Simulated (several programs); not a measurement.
**What each method gives for YCuTe2 (P3m1)**

YCuTe2 (P3m1) from a database structure, relaxed with r2SCAN in the unnamed code, was computed with several methods. It is trigonal, P3m1 (No. 156); conventional cell a = 4.348 Å, c = 6.895 Å, 28.22 Å³ an atom. Y is surrounded by 6 Te at 3.03–3.15 Å; Cu is surrounded by 4 Te at 2.60–2.61 Å; Te is surrounded by 1 Cu at 2.61 Å and 3 Y at 3.03 Å; Te is surrounded by 3 Cu at 2.60 Å and 3 Y at 3.15 Å. The values are computed, spin-unpolarised, and not measurements.

```xyz
4
Lattice="4.3475 0.0000 0.0000 -2.1738 3.7651 0.0000 0.0000 0.0000 6.8952" Properties=species:S:1:pos:R:3 pbc="T T T"
Y     0.0000    0.0000    6.8268
Cu    0.0000    2.5100    2.5180
Te    0.0000    2.5100    5.1324
Te    2.1738    1.2550    1.8368
```

Gaps and times are for a single point on this cell; volume and bulk modulus come from each method's own relaxation or energy curve at fixed shape, which is too stiff where a cell has free coordinates or axes. Times are rough, from shared hosts (Arm Neoverse V1; Arm Neoverse V2), and each method has its own mesh and cell size. A double dagger marks a value from a curve with shape and coordinates held. PM6 (MOPAC), PM7 (MOPAC), GFN1-xTB (tblite) treat a cluster of cells at its zone centre, which samples few k points: where these miss a band edge, the gap comes out too large for that reason alone. Gaps from k meshes are read at a limited set of points (mesh, symmetry points, PBE's band edges), so each method's own least gap may be somewhat smaller. xTB and the PM methods were fitted mostly to molecules, and can miss a solid's gap by electronvolts. Minimal bases can be far off for gaps. Times of the plane-wave ladder aren't listed, since it ran on unlike processors and cards. GLLB-SC's gap includes the derivative discontinuity. d marks a direct gap, i an indirect one (no mark: not told apart), a dash a value that wasn't computed or didn't pass its checks.

| method | kind | gap (eV) | own volume (Å³/atom) | bulk modulus (GPa) | atoms computed | processor time |
| --- | --- | --- | --- | --- | --- | --- |
| PBEsol | semilocal | – | 27.01 | – | 4 | – |
| light PBE (260 eV and a coarse mesh) | light plane-wave | 0.58 i | – | – | 4 | 4.5 s |
| GFN1-xTB (tblite) | tight binding | 0.65 | 25.98‡ | 77‡ | cluster | – |
| PM7 (MOPAC) | semi-empirical | 7.42 | – | – | cluster | – |
| PBE/SZV (CP2K) | small basis | 0.32 i | 29.16‡ | 57‡ | 4 | – |
| LDA | semilocal | 0.51 i | – | – | 4 | – |
| PBE | semilocal | 0.56 i | 28.53 | 54‡ | 4 | – |
| PBE/DZVP (CP2K) | small basis | 0.55 i | 28.87‡ | 55‡ | 4 | – |
| r2SCAN | semilocal | 0.83 i | 28.22 | 59‡ | 4 | – |
| PBE/single zeta (GPAW) | small basis | 0.72 i | – | – | 4 | – |
| GLLB-SC (GPAW) | model potential | 1.45 | – | – | 4 | – |
| PM6 (MOPAC) | semi-empirical | 2.16 | – | – | cluster | – |
| PBE+SOC | semilocal | 0.33 i | – | – | 4 | – |
| PBE0 | hybrid | 1.80 i | – | – | 4 | – |
| HSE06 | hybrid | 1.19 i | – | – | 4 | – |

Against HSE06 (1.19 eV) and with closed or daggered gaps left aside, the nearest gap at the points sampled is that of GLLB-SC (GPAW) (+0.26 eV) and the farthest that of PM7 (MOPAC) (+6.23 eV). HSE06 is only a yardstick of convenience, and nearness to it can be luck.

Volumes against r2SCAN's: PBEsol -4.3 %, PBE +1.1 %.

Runs without a result: GFN2-xTB (tblite) (single point).

Only the rows marked +SOC include spin-orbit coupling.
